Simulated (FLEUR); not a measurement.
Crystal: HfS2.

```xyz
3
Lattice="3.6397 0.0000 0.0000 -1.8198 3.1520 0.0000 0.0000 0.0000 6.0556" Properties=species:S:1:pos:R:3 pbc="T T T"
Hf    0.0000    0.0000    0.0000
S     0.0000    2.1014    1.4294
S     1.8198    1.0507    4.6262
```

The cell is a database's computed one.

Base run:

* Program: FLEUR MaX-R8.1 (patched build s14)
* Functional: PBE
* Potentials or basis: all-electron
* Basis: FLAPW
* Kmax: 4.49 1/bohr
* k mesh: 8 × 8 × 5
* Occupations: fermi-dirac, width 0.05 eV
* Spin: no spin polarisation

Its results: band gap on the k mesh 1.20 eV, indirect (least direct gap 1.92 eV).

Task: The run is repeated on the same cell with these changes: program from FLEUR MaX-R8.1 (patched build s14) to FLEUR MaX-R8.1 (later development tree); functional from PBE to LDA (Moruzzi-Janak-Williams). What comes out?

Result: Band gap on the k mesh 1.04 eV, indirect (least direct gap 1.75 eV).

Caveats: spin-orbit coupling is left out, which moves the levels of the heavy elements.

The runs were made with more than one version of the program.

Run times: of two timed runs behind this (inputs of 3 atoms), the shorter needed 2.3 min of wall time and the longer 2.7 min, on one thread of Arm Neoverse V2 or Intel Xeon Platinum 8259CL (Skylake/Cascade Lake). For example: PBE band structure, 2.7 min. The hosts were shared with other jobs.
